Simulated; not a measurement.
# Li$_{3}$Sb: do energies and stresses tell the same story?

All numbers below come from DFT PBE, scalar-relativistic, plane waves, PAW.

Plane waves to 420 eV, a k mesh through Γ of 8×8×8 on the computed 4-atom cell and Gaussian smearing (0.02 eV); no spin polarisation.

Relaxed cell: Fm-3m, a = 6.550 Å, b = 6.550 Å, c = 6.550 Å, α = 90.00°, β = 90.00°, γ = 90.00°, 4 atoms in the primitive cell. Whether it is the stable form of this composition wasn't checked.

Energies at zero smearing and pressures from the stress tensor, at volumes with shape and atoms relaxed:
| V (Å³/atom) | E − E(first) (meV/atom) | P (GPa) |
| --- | --- | --- |
| 15.456 | 0.00 | 5.30 |
| 15.983 | -14.67 | 3.67 |
| 16.510 | -24.36 | 2.26 |
| 17.037 | -29.75 | 1.05 |
| 17.564 | -31.43 | 0.00 |
| 18.091 | -29.91 | -0.91 |
| 18.617 | -25.60 | -1.69 |
| 19.320 | -16.19 | -2.57 |

Task: Check P = −dE/dV between neighbouring volumes, and get the bulk modulus from the pressures alone.

Result: With 1 eV/Å³ = 160.2 GPa:
```
middle V (Å³/atom)  −ΔE/ΔV (GPa) mean P (GPa)
            15.719         4.462         4.483
            16.246         2.946         2.963
            16.773         1.638         1.653
            17.300         0.511         0.523
            17.827        -0.464        -0.454
            18.354        -1.309        -1.298
            18.969        -2.146        -2.132
```

The two differ by 0.02 GPa at most. The mean of two end pressures misses the average over a step by about ΔV² P″/12, up to 0.02 GPa here; with that taken off 0.00 GPa remains. Around V = 17.564 Å³/atom, the two neighbours give B = −V ΔP/ΔV = 17.564 × 1.95 / 1.054 = 32.6 GPa, against B0 = 32.4 GPa from the Birch–Murnaghan fit of the energies.

Cost: 9 runs of about 0.95 core-minutes in all, on Arm Neoverse V1 (shared hosts).